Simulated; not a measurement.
(100) slab cut from the bulk of AlGaP2, P-4m2 (No. 115); the slab's formula is AlGaP2:

```xyz
12
Lattice="3.8591 0.0000 0.0000 0.0000 5.4523 0.0000 0.0000 0.0000 24.6477" Properties=species:S:1:pos:R:3 pbc="T T T"
Al    1.9295    2.7262    7.5000
P     0.0000    1.3613    7.5000
Ga    0.0000    0.0000    9.4295
P     1.9295    4.0910    9.4295
Al    1.9295    2.7262   11.3591
P     0.0000    1.3613   11.3591
Ga    0.0000    0.0000   13.2886
P     1.9295    4.0910   13.2886
Al    1.9295    2.7262   15.2182
P     0.0000    1.3613   15.2182
Ga    0.0000    0.0000   17.1477
P     1.9295    4.0910   17.1477
```

Level of theory: DFT PBEsol, scalar-relativistic, plane waves, PAW. Cutoff 420 eV; k points 7×5×1 on the computed 12-atom cell (Γ-centred); Gaussian smearing, width 0.05 eV; no spin polarisation. The cell repeats along c with a dipole correction in the vacuum.

Task: What forces act on the atoms?

Result:
```
atom Fx (eV/Å) Fy (eV/Å) Fz (eV/Å)
 Al1      0.000     -1.244      1.433
  P2      0.000      0.512     -1.165
 Ga3      0.000      0.262      0.158
  P4      0.000      0.573     -0.629
 Al5      0.000     -0.173      0.151
  P6      0.000      0.078      0.157
 Ga7      0.000     -0.217     -0.074
  P8      0.000      0.079     -0.189
 Al9      0.000      0.328     -0.018
 P10      0.000      0.650      0.454
Ga11      0.000     -1.349     -1.504
 P12      0.000      0.499      1.227
```

Cost: 1 run of about 1.5 core-minutes, on Intel Xeon Processor @ 2.50GHz (Skylake/Cascade Lake) (shared hosts).